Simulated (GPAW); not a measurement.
Crystal: Mo.

```
Mo
1.0
    -1.58381    1.58381    1.58381
     1.58381   -1.58381    1.58381
     1.58381    1.58381   -1.58381
Mo
1
Direct
  0.00000 0.00000 0.00000
```

```yaml
Program: GPAW 26.7.0
Task: relaxation of cell and atoms
Functional: BLYP
Potentials_or_basis: PAW data sets generated in the run's folder for this functional
Cutoff: 600 eV
Basis: pw
k_mesh: 12 × 12 × 12
Occupations: fermi-dirac, width 0.05 eV
Spin: no spin polarisation
```

At the start: pressure 6.9 GPa; volume 15.89 Å³/atom.

**Question.** How do energy, volume and symmetry change on relaxing?

**Answer.** Over 3 steps the energy falls by 9.7 meV/atom and the volume is 16.34 Å³/atom (+2.8 %); space group Im-3m (No. 229, to 0.05 Å).

Step by step:
| step | energy change (eV) | largest force (eV/Å) | pressure (GPa) | volume (Å³) |
| --- | --- | --- | --- | --- |
| 1 | 0.0000 | 0.0000 | 6.92 | 15.89 |
| 2 | -0.0097 | 0.0000 | -0.36 | 16.37 |
| 3 | -0.0097 | 0.0000 | -0.01 | 16.34 |

Final structure:
```
Mo
1.0
    -1.59862    1.59862    1.59862
     1.59862   -1.59862    1.59862
     1.59862    1.59862   -1.59862
Mo
1
Direct
  0.00000 0.00000 0.00000
```

Caveat: the real-space grid changes only in steps as the cell moves.

Time and hardware: the BLYP cell relaxation behind this took 21 s (wall time) on one thread of Arm Neoverse V2. The host was shared, so the time is rough.
